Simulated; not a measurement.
**Rb$_{2}$O: the gap under pressure**

Rb$_{2}$O, Fm-3m, a = 6.869 Å. The program: PBE, PAW, 420 eV, Γ-centred 8×8×8 mesh on 3 atoms, Gaussian smearing 0.02 eV; no spin polarisation. Cell and atoms are relaxed at each pressure, and no other structure is tried, so the rows at high pressure may lie past a change of phase. The gap is sought over the whole zone. The pressures are the targets, met within 0.07 GPa.

```
P (GPa) gap y (eV)
   -1.0           ?
    0.0       1.323
    1.0       1.447
    4.0       1.745
   12.0       2.312
   25.0       2.822
   50.0       2.865
   90.0       2.835
```

Problem. Fit y = E0 + αP + βP² to the other rows and predict the missing gap.

Solution. Least squares on the rows shown. y = 1.4853 + 0.056699 P − 0.00047138 P². So α = 56.7 meV/GPa, but the rows at 0 and 1 GPa alone give 124 meV/GPa, so the parabola doesn't give the slope at zero pressure. With a term in P³ added, the coefficient of P becomes 0.1045, 84 % more, which shows how far this figure hangs on the form. At P = -1.0 the fit asked for gives 1.428 eV. The run gave 1.190 eV, so the fit is 0.238 eV too high, within twice the rms miss on the fitted rows (0.173 eV): the form describes this series only roughly. Note that among the fitted rows a band edge sits at another point of the zone at 25, 50, 90 GPa than at zero pressure, so one curve spans more than one gap.

Semilocal functionals give gaps under the measured ones; changes of the gap mostly carry over better.

Timing: 15 of the runs behind this (inputs of 3 atoms) took 3.4 to 16 s of wall time each (median 6.4 s), on 1 to 4 threads of Arm Neoverse V1 (where recorded). For example: PBE cell relaxation, 4.8 s on 4 threads. Some hosts were shared, so the times are rough. The program was a development build.
